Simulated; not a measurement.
MnSe:

```xyz
2
Lattice="0.0000 2.7343 2.7343 2.7343 0.0000 2.7343 2.7343 2.7343 0.0000" Properties=species:S:1:pos:R:3 pbc="T T T"
Se    2.7343    2.7343    2.7343
Mn    0.0000    0.0000    0.0000
```

The cell is a database's computed one.

Base run:

| Item | Value |
| --- | --- |
| Program | unnamed code |
| Functional | PBEsol |
| Potentials or basis | all-electron LAPW, scalar-relativistic |
| Cutoff | 232 eV |
| Density cutoff | 927 eV |
| Basis error allowed | 0.001 eV/atom |
| k mesh | 8 × 8 × 8 |
| Occupations | fermi-dirac, width 0.05 eV |
| Spin | collinear spin, ferromagnetic start |
| Starting moments | [0.0, 4.0] μB |

Its results: pressure -6.2 GPa; net moment 4.69 μB per cell; site moments Se +0.12; Mn +4.40 μB.

Problem. After a change of settings the same cell gave: pressure 3.3 GPa; net moment 5.00 μB per cell; site moments Se +0.02; Mn +4.81 μB. Which change was it?
A. functional from PBEsol to LDA
B. hubbard terms from none to Mn d U = 4 eV
C. hubbard terms from none to Mn d U = 8 eV

Solution. C.

Caveats: a cell with one magnetic atom can't hold antiferromagnetic order, which such compounds often take; the magnetic state may not be the lowest (some runs); U is the effective U less J, on atomic orbitals that reach past the spheres (some runs).

Not every run made on this cell is shown here.

Cost: 6 timed runs behind this (inputs of 2 atoms) took 9.5 to 15 s of wall time each (median 11 s), on 2 threads of Arm Neoverse V2. For example: LDA band structure, 13 s; PBEsol band structure, 15 s. Each time covers all that its run computed. The hosts were shared, and the program was a development build.
